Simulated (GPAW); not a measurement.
Sb:

```
CELL_PARAMETERS angstrom
-1.57654 1.57654 2.71194
1.57654 -1.57654 2.71194
1.57654 1.57654 -2.71194
ATOMIC_POSITIONS crystal
Sb 0.00000 0.00000 0.00000
```

This isn't the form of Sb at room conditions, which is rhombohedral.

| Quantity | Value |
| --- | --- |
| Program | GPAW 26.7.0 |
| Task | relaxation of cell and atoms |
| Functional | PBEsol |
| Dispersion | D3 |
| Potentials or basis | PAW data sets generated in the run's folder for this functional |
| Cutoff | 600 eV |
| Basis | pw |
| k mesh | 9 × 9 × 9 |
| Occupations | fermi-dirac, width 0.05 eV |
| Spin | no spin polarisation |

At the start: pressure -2.7 GPa; volume 26.96 Å³/atom.

Q: How do energy, volume and symmetry change on relaxing?

A: Over 4 steps the energy falls by 10.0 meV/atom and the volume is 25.87 Å³/atom (-4.0 %); space group I4/mmm (No. 139, to 0.05 Å).

Step by step:
```csv
step,energy change (eV),largest force (eV/Å),pressure (GPa),volume (Å³)
1,0.0000,0.0000,-2.67,26.96
2,-0.0070,0.0000,-1.49,26.45
3,-0.0100,0.0000,0.12,25.83
4,-0.0100,0.0000,0.01,25.87
```

Final structure:
```xyz
1
Lattice="-1.5518 1.5518 2.6863 1.5518 -1.5518 2.6863 1.5518 1.5518 -2.6863" Properties=species:S:1:pos:R:3 pbc="T T T"
Sb    0.0000    0.0000    0.0000
```

Caveat: the real-space grid changes only in steps as the cell moves; pairwise dispersion overbinds metals, which lowers pressure and volume.

Run time: the PBEsol+D3 cell relaxation behind this took 42 s (wall time) on one thread of Arm Neoverse V2. The host was shared, so the time is rough.
